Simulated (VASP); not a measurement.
Write the native input for VASP 6.6.1 that does the following.

| Item | Value |
| --- | --- |
| Task | single point |
| Functional | LDA |
| Potentials or basis | VASP PAW LDA potentials, release 64 (Cs_sv, I) |
| Cutoff | 520 eV |
| k mesh | 6 × 6 × 6 |
| Occupations | gaussian, width 0.02 eV |
| Spin | no spin polarisation |
| Dipole correction | no |
| Further INCAR settings | ALGO = Fast; EDIFF = 1e-07; NBANDS = 15 |

The structure of CsI lies in POSCAR:

```
CsI
1.0
    0.0000000000      3.7295471183      3.7295471183
    3.7295471183      0.0000000000      3.7295471183
    3.7295471183      3.7295471183      0.0000000000
Cs I
1 1
Direct
    0.0000000000      0.0000000000      0.0000000000
    0.5000000000      0.5000000000      0.5000000000
```

The cell comes from a database or a generator and needn't be the stable form of this composition.

One way to write it, as run:

INCAR

```
SYSTEM = CsI
PREC = Accurate
ENCUT = 520
EDIFF = 1E-7
ISMEAR = 0
SIGMA = 0.02
LREAL = .False.
LASPH = .True.
NELM = 100
ALGO = Fast
ISIF = 2
LWAVE = .False.
LCHARG = .False.
GGA = CA
NBANDS = 15
```

KPOINTS

```
Automatic mesh
0
Gamma
  6 6 6
  0 0 0
```

Potentials or basis: VASP PAW LDA potentials, release 64 (Cs_sv, I).

The run is started by

```sh
$ cat potpaw_LDA.64/Cs_sv/POTCAR potpaw_LDA.64/I/POTCAR > POTCAR
$ mpirun -np 1 vasp_std > vasp.out
```

Results of the run:

```json
{
  "Pressure": "0.0 GPa",
  "Band gap on the k mesh": "3.83 eV, direct"
}
```

Caveat: spin-orbit coupling is left out, which moves the levels of the heavy elements.

Wall time 14 s on 1 thread of Intel(R) Xeon(R) 6975P-C (Granite Rapids) (shared host), peak memory 0.2 GiB.
